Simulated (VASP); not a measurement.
Write the native input for VASP 6.6.1 that does the following.

```yaml
Task: relaxation of cell and atoms
Functional: r2SCAN
Dispersion: rVV10
Potentials_or_basis: VASP PAW PBE potentials, release 64 (Se, Mg)
Cutoff: 600 eV
k_mesh: 8 × 8 × 8
Occupations: gaussian, width 0.05 eV
Spin: no spin polarisation
Further_INCAR_settings: ALGO = Normal; EDIFF = 1e-06; IBRION = 2; EDIFFG = -0.01; NSW = 40; ISIF = 3
```

The structure of MgSe lies in POSCAR:

```
MgSe
1.0
    0.0000000000      2.9689276942      2.9689276942
    2.9689276942      0.0000000000      2.9689276942
    2.9689276942      2.9689276942      0.0000000000
Se Mg
1 1
Direct
    0.7500000000      0.7500000000      0.7500000000
    0.0000000000      0.0000000000      0.0000000000
```

The cell comes from a database or a generator and needn't be the stable form of this composition.

The input as run:

INCAR

```
SYSTEM = MgSe
PREC = Accurate
ENCUT = 600
EDIFF = 1E-6
ISMEAR = 0
SIGMA = 0.05
LREAL = .FALSE.
LASPH = .TRUE.
NELM = 60
ALGO = Normal
ISIF = 3
LWAVE = .FALSE.
LCHARG = .FALSE.
METAGGA = R2SCAN
LMIXTAU = .TRUE.
LUSE_VDW = .TRUE.
IVDW_NL = 2
BPARAM = 11.95
CPARAM = 0.0093
IBRION = 2
NSW = 40
EDIFFG = -0.01
```

KPOINTS

```
regular mesh
0
G
  8 8 8
  0 0 0
```

Potentials or basis: VASP PAW PBE potentials, release 64 (Se, Mg).

Run with:

```console
$ cat potpaw_PBE.64/Se/POTCAR potpaw_PBE.64/Mg/POTCAR > POTCAR
$ mpirun -np 1 vasp_std > vasp.out
```

Results of the run:

```
Relaxed volume                         : 25.96 Å³/atom
Relaxed cell                           : a = 4.188 Å, b = 4.188 Å, c = 4.188 Å, α = 60.00°, β = 60.00°, γ = 60.00°
Space group after relaxing (to 0.05 Å) : F-43m (No. 216)
Energy gained by relaxing              : 0.3 meV/atom
Ionic steps                            : 3
Pressure after relaxing                : 0.0 GPa
Band gap on the k mesh                 : 3.31 eV, direct
```

Caveat: the PAW data sets were made with another functional, which shifts forces and pressure a little.

Run time: 3.3 min on 1 thread of Intel(R) Xeon(R) 6975P-C (Granite Rapids) (shared host), peak memory 0.4 GiB.
